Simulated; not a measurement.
**NbInS2: how settings move the results**

This session on NbInS2 sets out to see how the plane-wave cutoff moves the results.

Method: DFT PBE, scalar-relativistic, plane waves, PAW.

### 1 The system as given

The structure is hexagonal, space group P-6m2 (No. 187). Conventional cell: a = 3.339 Å, b = 3.339 Å, c = 8.746 Å, α = 90.00°, β = 90.00°, γ = 120.00°. Around Nb (site symmetry -6m2) lie 6 S at 2.48 Å. In (site symmetry -6m2) is surrounded by 2 S at 2.81 Å. Around S (site symmetry 3m) lie 3 Nb at 2.48 Å and 1 In at 2.81 Å.

As a file:

```cif
data_structure
_symmetry_space_group_name_H-M 'P 1'
_symmetry_Int_Tables_number 1
_cell_length_a 3.3389
_cell_length_b 3.3389
_cell_length_c 8.7456
_cell_angle_alpha 90.000
_cell_angle_beta 90.000
_cell_angle_gamma 120.000
_cell_volume 84.43
loop_
_atom_site_label
_atom_site_type_symbol
_atom_site_fract_x
_atom_site_fract_y
_atom_site_fract_z
_atom_site_occupancy
Nb1 Nb 0.66667 0.33333 0.50000 1
In1 In 0.33333 0.66667 0.00000 1
S1 S 0.33333 0.66667 0.67895 1
S2 S 0.33333 0.66667 0.32105 1
```

The structure comes from the Materials Project (structure only); it is used as listed.

### 2 The base run, which the others are set against

input.yaml reads:

```yaml
crystal:
  lattice:
    - [3.3388606147, 0.0, 0.0]
    - [-1.6694303073, 2.891538112, 0.0]
    - [0.0, 0.0, 8.74560753]
  atoms:
    - { symbol: Nb, position: [0.66666667, 0.33333333, 0.5] }
    - { symbol: In, position: [0.33333333, 0.66666667, 0.0] }
    - { symbol: S, position: [0.33333333, 0.66666667, 0.67894648] }
    - { symbol: S, position: [0.33333333, 0.66666667, 0.32105352] }
basis:
  ecutwfc: 420
kpoints:
  mp_grid: { grid: [15, 15, 6] }
hamiltonian:
  xc: pbe
scf:
  occupations: { method: gaussian, width: 0.1 }
output:
  forces: true
  stress: true
  eigenvalues: true
  populations: true
```

It was run beforehand and gave: -2989.4729 eV/atom at zero smearing, pressure 0.10 GPa, largest force 0.158 eV/Å, no gap on the mesh, in 8 SCF cycles and 5.3 s.

### 3 Plane-wave cutoff: 200 eV

input.yaml reads:

```yaml
crystal:
  lattice:
    - [3.3388606147, 0.0, 0.0]
    - [-1.6694303073, 2.891538112, 0.0]
    - [0.0, 0.0, 8.74560753]
  atoms:
    - { symbol: Nb, position: [0.6666666667, 0.3333333333, 0.5] }
    - { symbol: In, position: [0.3333333333, 0.6666666667, 0.0] }
    - { symbol: S, position: [0.3333333333, 0.6666666667, 0.67894648] }
    - { symbol: S, position: [0.3333333333, 0.6666666667, 0.32105352] }
basis:
  ecutwfc: 200
kpoints:
  mp_grid: { grid: [15, 15, 6] }
hamiltonian:
  xc: pbe
scf:
  occupations: { method: gaussian, width: 0.1 }
output:
  forces: true
  stress: true
  eigenvalues: true
```

Output, cut to the lines that bear on the results:

```text
Warning: basis.ecutwfc = 200 eV is below the records' recommended 420 eV, and the density's cutoff is lower with it unless basis.ecutrho_ratio is high enough to keep the records' density cutoff: compare with a run at a higher cutoff
Warning: RAYON_NUM_THREADS=2 ignored (pool sized by the plan → 2); use --threads N
[...]
Pseudopotentials: kind: paw
Pseudopotential: Nb, paw, valence charge 13, recommended cutoff 420 eV (normal), Nb.paw
Pseudopotential: In, paw, valence charge 13, recommended cutoff 420 eV (normal), In.paw
Pseudopotential: S, paw, valence charge 6, recommended cutoff 420 eV (normal), S.paw
Functional definition: PBE
[...]
Crystal: 4 atoms, lattice volume = 84.434 Å³
Basis set: ecut = 200 eV, 549 PW (Γ), exchange–correlation on 32×32×90 points (8 copies of the dense FFT grid, shifted against one another)
Bands: 23, of which v1, the nominal top of the filled ones, is band 19 counted from 1 (18 counted from 0)
Symmetry: 12 space group operations
Space group: P-6m2 (ITA 187), of the structure as read, at distance tolerance 4.4e-5 Å
k-points: 108 of 1350 (time reversal used)
[...]
SCF iter   1: F=—  HF=-11947.553726 eV  |F-HF|=—  |Δ(HF+E_count)|=         —  Δρ=5.64e-2  dr2=1.28e0  ethr=1.77e-3  ⟨swp⟩=5.6  Hψ=11584  notcnv=0
[...]
SCF iter   8: F=-11946.890220 eV  HF=-11946.890220 eV  |F-HF|=6.92e-9  |Δ(HF+E_count)|=   6.24e-8  Δρ=4.33e-6  dr2=2.97e-8  ethr=2.63e-10  ⟨swp⟩=4.3  Hψ=8019  notcnv=0
the search or the solves at the SCF's close seem to have found levels that the self-consistency loop had missed (the run counts 2). By its estimate they hold under 1e-12 electrons; where the run keeps them, the occupations were computed again with them
[...]
SCF converged after 8 iterations
Free energy (F): -11946.890220 eV
[...]
E sigma→0 (E₀):  -11946.885992 eV
Entropy (-TS):   -0.008458 eV (-2.114 meV/atom)
Fermi energy:    9.964202 eV
[...]
--- Forces (eV/Å), atoms counted from 1 ---
  atom   1  Nb    -0.00000000     0.00000000     0.00000000
  atom   2  In    -0.00000000     0.00000000     0.00000000
  atom   3  S     -0.00000000     0.00000000    -0.27126529
  atom   4  S     -0.00000000     0.00000000     0.27126529
[...]
--- Stress (GPa, compression-positive) ---
       -1.930847       0.000000      -0.000000
        0.000000      -1.930847      -0.000000
       -0.000000      -0.000000       0.759947
  P = ⅓ Tr σ = -1.0339 GPa (-10.339 kbar)
--- Band table (eV; the first three rows and the last of 108) ---
  k-point 0: bands = ["-45.9119", "-21.6974", "-21.5075", "-21.5075", "-5.6108", "-5.5757", "-5.5757", "-5.5422", "-5.5422", "-4.1761", "-3.0445", "1.9909", "5.2806", "6.4535", "7.2493", "7.2493", "8.2067", "8.2067", "10.7262", "12.4575", "12.4575", "12.5356", "12.5356"]
[...]
```

It took 2.5 s on 2 threads of an x86-64 CPU, shared host; peak memory 0.45 GiB.

Read-out: -2986.7215 eV/atom at zero smearing, pressure -1.03 GPa, largest force 0.271 eV/Å and no gap on the mesh. The log warns that the cutoff lies under the recommended one.

### 4 Plane-wave cutoff: 250 eV

Edit input.yaml of step 3 so:

```diff
@@ -11,3 +11,3 @@
 basis:
-  ecutwfc: 200
+  ecutwfc: 250
 kpoints:
```

Output, cut to the lines that bear on the results:

```text
Warning: basis.ecutwfc = 250 eV is below the records' recommended 420 eV, and the density's cutoff is lower with it unless basis.ecutrho_ratio is high enough to keep the records' density cutoff: compare with a run at a higher cutoff
Warning: RAYON_NUM_THREADS=2 ignored (pool sized by the plan → 2); use --threads N
[...]
[... 5 set-up lines as earlier in the session ...]
[...]
Crystal: 4 atoms, lattice volume = 84.434 Å³
Basis set: ecut = 250 eV, 749 PW (Γ), exchange–correlation on 36×36×96 points (8 copies of the dense FFT grid, shifted against one another)
Bands: 23, of which v1, the nominal top of the filled ones, is band 19 counted from 1 (18 counted from 0)
[... 2 set-up lines as earlier in the session ...]
k-points: 108 of 1350 (time reversal used)
[...]
SCF iter   1: F=—  HF=-11956.498335 eV  |F-HF|=—  |Δ(HF+E_count)|=         —  Δρ=1.37e-2  dr2=8.58e-2  ethr=1.77e-3  ⟨swp⟩=5.5  Hψ=11570  notcnv=0
[...]
SCF iter   8: F=-11956.475177 eV  HF=-11956.475177 eV  |F-HF|=2.08e-8  |Δ(HF+E_count)|=   5.34e-8  Δρ=3.45e-6  dr2=3.63e-8  ethr=2.63e-10  ⟨swp⟩=4.1  Hψ=8477  notcnv=0
[...]
SCF converged after 8 iterations
Free energy (F): -11956.475177 eV
[...]
E sigma→0 (E₀):  -11956.471061 eV
Entropy (-TS):   -0.008232 eV (-2.058 meV/atom)
Fermi energy:    9.924239 eV
[...]
--- Forces (eV/Å), atoms counted from 1 ---
  atom   1  Nb    -0.00000000     0.00000000     0.00000000
  atom   2  In    -0.00000000     0.00000000     0.00000000
  atom   3  S     -0.00000000     0.00000000    -0.08683017
  atom   4  S     -0.00000000     0.00000000     0.08683017
[...]
--- Stress (GPa, compression-positive) ---
        0.332752       0.000000      -0.000000
        0.000000       0.332752      -0.000000
       -0.000000      -0.000000       1.727402
  P = ⅓ Tr σ = 0.7976 GPa (7.976 kbar)
--- Band table (eV; the first three rows and the last of 108) ---
[... band rows left out ...]
[...]
```

Run time: 2.4 s. Hardware: 2 threads of an x86-64 CPU, shared host; peak memory 0.42 GiB.

This run gives -2989.1178 eV/atom at zero smearing, pressure 0.80 GPa, largest force 0.087 eV/Å and no gap on the mesh. The log warns that the cutoff lies under the recommended one.

### 5 Plane-wave cutoff: 300 eV

Edit input.yaml of step 4 so:

```diff
@@ -11,3 +11,3 @@
 basis:
-  ecutwfc: 250
+  ecutwfc: 300
 kpoints:
```

Output, cut to the lines that bear on the results:

```text
Warning: basis.ecutwfc = 300 eV is below the records' recommended 420 eV, and the density's cutoff is lower with it unless basis.ecutrho_ratio is high enough to keep the records' density cutoff: compare with a run at a higher cutoff
Warning: RAYON_NUM_THREADS=2 ignored (pool sized by the plan → 2); use --threads N
[...]
[... 5 set-up lines as earlier in the session ...]
[...]
Crystal: 4 atoms, lattice volume = 84.434 Å³
Basis set: ecut = 300 eV, 997 PW (Γ), exchange–correlation on 40×40×100 points (8 copies of the dense FFT grid, shifted against one another)
Bands: 23, of which v1, the nominal top of the filled ones, is band 19 counted from 1 (18 counted from 0)
[... 2 set-up lines as earlier in the session ...]
k-points: 108 of 1350 (time reversal used)
[...]
SCF iter   1: F=—  HF=-11957.775204 eV  |F-HF|=—  |Δ(HF+E_count)|=         —  Δρ=4.81e-3  dr2=5.04e-2  ethr=1.77e-3  ⟨swp⟩=5.4  Hψ=11703  notcnv=0
[...]
SCF iter   7: F=-11957.774373 eV  HF=-11957.774373 eV  |F-HF|=3.35e-10  |Δ(HF+E_count)|=   3.08e-7  Δρ=5.88e-6  dr2=3.74e-8  ethr=2.63e-10  ⟨swp⟩=3.1  Hψ=9735  notcnv=0
[...]
SCF converged after 7 iterations
Free energy (F): -11957.774373 eV
[...]
E sigma→0 (E₀):  -11957.770220 eV
Entropy (-TS):   -0.008307 eV (-2.077 meV/atom)
Fermi energy:    9.915991 eV
[...]
--- Forces (eV/Å), atoms counted from 1 ---
  atom   1  Nb    -0.00000000     0.00000000     0.00000000
  atom   2  In    -0.00000000     0.00000000     0.00000000
  atom   3  S     -0.00000000     0.00000000    -0.14721143
  atom   4  S     -0.00000000     0.00000000     0.14721143
[...]
--- Stress (GPa, compression-positive) ---
       -0.122873       0.000000      -0.000000
        0.000000      -0.122873      -0.000000
       -0.000000      -0.000000       0.784981
  P = ⅓ Tr σ = 0.1797 GPa (1.797 kbar)
--- Band table (eV; the first three rows and the last of 108) ---
[... band rows left out ...]
[...]
```

Run time: 3.3 s. Hardware: 2 threads of an x86-64 CPU, shared host; peak memory 0.44 GiB.

Read-out: -2989.4426 eV/atom at zero smearing, pressure 0.18 GPa, largest force 0.147 eV/Å and no gap on the mesh. The log warns that the cutoff lies under the recommended one.

### 6 Plane-wave cutoff: 350 eV

Edit input.yaml of step 5 so:

```diff
@@ -11,3 +11,3 @@
 basis:
-  ecutwfc: 300
+  ecutwfc: 350
 kpoints:
```

Output, cut to the lines that bear on the results:

```text
Warning: basis.ecutwfc = 350 eV is below the records' recommended 420 eV, and the density's cutoff is lower with it unless basis.ecutrho_ratio is high enough to keep the records' density cutoff: compare with a run at a higher cutoff
Warning: RAYON_NUM_THREADS=2 ignored (pool sized by the plan → 2); use --threads N
[...]
[... 5 set-up lines as earlier in the session ...]
[...]
Crystal: 4 atoms, lattice volume = 84.434 Å³
Basis set: ecut = 350 eV, 1239 PW (Γ), exchange–correlation on 48×48×108 points (8 copies of the dense FFT grid, shifted against one another)
Bands: 23, of which v1, the nominal top of the filled ones, is band 19 counted from 1 (18 counted from 0)
[... 2 set-up lines as earlier in the session ...]
k-points: 108 of 1350 (time reversal used)
[...]
SCF iter   1: F=—  HF=-11957.889183 eV  |F-HF|=—  |Δ(HF+E_count)|=         —  Δρ=4.38e-3  dr2=5.00e-2  ethr=1.77e-3  ⟨swp⟩=5.5  Hψ=11776  notcnv=0
[...]
SCF iter   8: F=-11957.888569 eV  HF=-11957.888569 eV  |F-HF|=1.90e-9  |Δ(HF+E_count)|=   8.29e-9  Δρ=1.99e-6  dr2=3.83e-9  ethr=2.63e-10  ⟨swp⟩=4.1  Hψ=8648  notcnv=0
[...]
SCF converged after 8 iterations
Free energy (F): -11957.888569 eV
[...]
E sigma→0 (E₀):  -11957.884415 eV
Entropy (-TS):   -0.008308 eV (-2.077 meV/atom)
Fermi energy:    9.914144 eV
[...]
--- Forces (eV/Å), atoms counted from 1 ---
  atom   1  Nb    -0.00000000     0.00000000     0.00000000
  atom   2  In    -0.00000000     0.00000000     0.00000000
  atom   3  S     -0.00000000    -0.00000000    -0.15794447
  atom   4  S     -0.00000000    -0.00000000     0.15794447
[...]
--- Stress (GPa, compression-positive) ---
       -0.203379       0.000000      -0.000000
        0.000000      -0.203379      -0.000000
       -0.000000      -0.000000       0.731164
  P = ⅓ Tr σ = 0.1081 GPa (1.081 kbar)
--- Band table (eV; the first three rows and the last of 108) ---
[... band rows left out ...]
[...]
```

It took 3.6 s on 2 threads of an x86-64 CPU, shared host; peak memory 0.47 GiB.

Read-out: -2989.4711 eV/atom at zero smearing, pressure 0.11 GPa, largest force 0.158 eV/Å and no gap on the mesh. The log warns that the cutoff lies under the recommended one.

### 7 Plane-wave cutoff: 500 eV

Edit input.yaml of step 6 so:

```diff
@@ -11,3 +11,3 @@
 basis:
-  ecutwfc: 350
+  ecutwfc: 500
 kpoints:
```

Output, cut to the lines that bear on the results:

```text
[...]
SCF converged after 8 iterations
Free energy (F): -11957.897738 eV
[...]
E sigma→0 (E₀):  -11957.893585 eV
Entropy (-TS):   -0.008306 eV (-2.077 meV/atom)
Fermi energy:    9.913625 eV
[...]
--- Forces (eV/Å), atoms counted from 1 ---
  atom   1  Nb    -0.00000000     0.00000000     0.00000000
  atom   2  In    -0.00000000     0.00000000     0.00000000
  atom   3  S     -0.00000000     0.00000000    -0.15795064
  atom   4  S     -0.00000000     0.00000000     0.15795064
[...]
--- Stress (GPa, compression-positive) ---
       -0.214282       0.000000      -0.000000
        0.000000      -0.214282      -0.000000
       -0.000000      -0.000000       0.712211
  P = ⅓ Tr σ = 0.0945 GPa (0.945 kbar)
--- Band table (eV; the first three rows and the last of 108) ---
  k-point 0: bands = ["-45.1277", "-21.2644", "-21.0668", "-21.0668", "-4.8530", "-4.6121", "-4.6121", "-4.4315", "-4.4315", "-4.1409", "-3.1515", "2.0403", "5.2741", "6.3694", "7.2032", "7.2032", "8.1583", "8.1583", "10.6926", "12.4274", "12.4274", "12.4767", "12.4767"]
[...]
```

It took 6.2 s on 2 threads of an x86-64 CPU, shared host; peak memory 0.56 GiB.

Read-out: -2989.4734 eV/atom at zero smearing, pressure 0.09 GPa, largest force 0.158 eV/Å and no gap on the mesh.

### 8 Plane-wave cutoff set to 600 eV

Edit input.yaml of step 7 so:

```diff
@@ -11,3 +11,3 @@
 basis:
-  ecutwfc: 500
+  ecutwfc: 600
 kpoints:
```

Output, cut to the lines that bear on the results:

```text
Warning: RAYON_NUM_THREADS=2 ignored (pool sized by the plan → 2); use --threads N
[...]
[... 5 set-up lines as earlier in the session ...]
[...]
Crystal: 4 atoms, lattice volume = 84.434 Å³
Basis set: ecut = 600 eV, 2807 PW (Γ), exchange–correlation on 54×54×144 points (8 copies of the dense FFT grid, shifted against one another)
Bands: 23, of which v1, the nominal top of the filled ones, is band 19 counted from 1 (18 counted from 0)
[... 2 set-up lines as earlier in the session ...]
k-points: 108 of 1350 (time reversal used)
[...]
SCF iter   1: F=—  HF=-11957.898107 eV  |F-HF|=—  |Δ(HF+E_count)|=         —  Δρ=4.43e-3  dr2=4.97e-2  ethr=1.77e-3  ⟨swp⟩=5.8  Hψ=11710  notcnv=0
[...]
SCF iter   8: F=-11957.898151 eV  HF=-11957.898151 eV  |F-HF|=1.71e-9  |Δ(HF+E_count)|=   9.98e-9  Δρ=1.98e-6  dr2=3.72e-9  ethr=2.63e-10  ⟨swp⟩=4.1  Hψ=8753  notcnv=0
[...]
SCF converged after 8 iterations
Free energy (F): -11957.898151 eV
[...]
E sigma→0 (E₀):  -11957.893998 eV
Entropy (-TS):   -0.008306 eV (-2.077 meV/atom)
Fermi energy:    9.913606 eV
[...]
--- Forces (eV/Å), atoms counted from 1 ---
  atom   1  Nb    -0.00000000     0.00000000     0.00000000
  atom   2  In    -0.00000000     0.00000000     0.00000000
  atom   3  S     -0.00000000     0.00000000    -0.15810071
  atom   4  S     -0.00000000     0.00000000     0.15810071
[...]
--- Stress (GPa, compression-positive) ---
       -0.215495       0.000000      -0.000000
        0.000000      -0.215495      -0.000000
       -0.000000      -0.000000       0.710579
  P = ⅓ Tr σ = 0.0932 GPa (0.932 kbar)
--- Band table (eV; the first three rows and the last of 108) ---
[... band rows left out ...]
[...]
```

It took 8.8 s on 2 threads of an x86-64 CPU, shared host; peak memory 0.63 GiB.

This run gives -2989.4735 eV/atom at zero smearing, pressure 0.09 GPa, largest force 0.158 eV/Å and no gap on the mesh.

### 9 What the plane-wave cutoff changes

Energies are per atom, extrapolated to zero smearing, and count from the run at 600 eV. Pressure is positive in compression and holds a correction for the finite cutoff (Pulay stress).

```tsv
cutoff (eV)	ΔE (meV/atom)	pressure (GPa)	largest change of a force component (eV/Å)	plane waves at Γ	SCF cycles	CPU time
200	2752	-1.03	0.113	549	8	4.8 s
250	356	0.80	0.071	749	8	4.6 s
300	30.9	0.18	0.011	997	7	6.2 s
350	2.40	0.11	0.000	1239	8	7 s
420	0.65	0.10	0.000	1685	8	11 s
500	0.10	0.09	0.000	2095	8	12 s
600	0.00	0.09	0.000	2807	8	17 s
```

The times were taken beside other jobs on the same host; read them as orders of magnitude.

### 10 What came out

| quantity | value |
| --- | --- |
| plane-wave cutoff: within 10 and 1 meV/atom of 600 eV from | 350 eV; 420 eV |

In the sweep of the plane-wave cutoff, 420 eV already comes within 1 meV/atom of the reference, and so do all later runs, at about 0.63 of the reference's time. That is measured against the best run here, which may itself be short of the limit. Total energies converge more slowly with the cutoff than differences between like structures do. The pressure is off by up to 1.1 GPa. Forces stay within 0.01 eV/Å of the reference from 350 eV on. In some runs cutoff or mesh lie under the advised values, so their numbers carry a basis error.
